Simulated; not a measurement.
# MgSe: a single-point run

Aim: a sound single-point run of MgSe. The structure is shown as the input types it.

Program: an electronic-structure code. Level of theory: density functional or hybrid calculation with the settings of its input, plane waves (as first typed). These are calculated values, not measurements.

## 1. The structure to begin with

The structure is cubic, space group F-43m (No. 216). The conventional cell has a = 5.947 Å, b = 5.947 Å, c = 5.947 Å, α = 90.00°, β = 90.00°, γ = 90.00°. Mg (site symmetry -43m) has 4 Se at 2.58 Å in its first shell of neighbours. Around Se (site symmetry -43m) lie 4 Mg at 2.58 Å.

Structure file:

```
Mg Se
1.0
     0.00000    2.97354    2.97354
     2.97354    0.00000    2.97354
     2.97354    2.97354    0.00000
Mg Se
1 1
Direct
  0.00000 0.00000 0.00000
  0.25000 0.25000 0.25000
```

## 2. Running it

The input, input.yaml:

```yaml
crystal:
  lattice:
    - [0.0, 2.97354065, 2.97354065]
    - [2.97354065, 0.0, 2.97354065]
    - [2.97354065, 2.97354065, 0.0]
  atoms:
    - { symbol: Mg, position: [0.0, 0.0, 0.0] }
    - { symbol: Se, position: [0.25, 0.25, 0.25] }
kpoints:
  mp_grid: { grid: [6, 6, 6] }
hamiltonian:
  xc: pbe
scf:
  occupations: { method: gaussian, width: 1.5 }
  n_extra_bands: 4
output:
  forces: true
  stress: true
  eigenvalues: true
```

On the command line:

```bash
> dft run input.yaml --threads 4 --pin off --max-ram 4608MiB --backend cpu --events-out ev --progress --plain --runs-dir out
```

**Question.** How will this run end, and is anything wrong with its input?

The run converged and reported no error. Convergence says nothing about whether the input makes sense.

In the input, scf.occupations.method is gaussian; scf.occupations.width is 1.5. Occupations are smeared over electronvolts, wider than many features of the bands.

The test: delete scf.occupations.width (the default then holds) and set scf.occupations.method to fixed.

Run times: of two timed runs behind this (inputs of 2 atoms), the shorter took 0.43 s of wall time and the longer 0.44 s, on 4 threads of Arm Neoverse V2. Among them: PBE single point, 0.43 s. The hosts were shared, and the program was a development build.
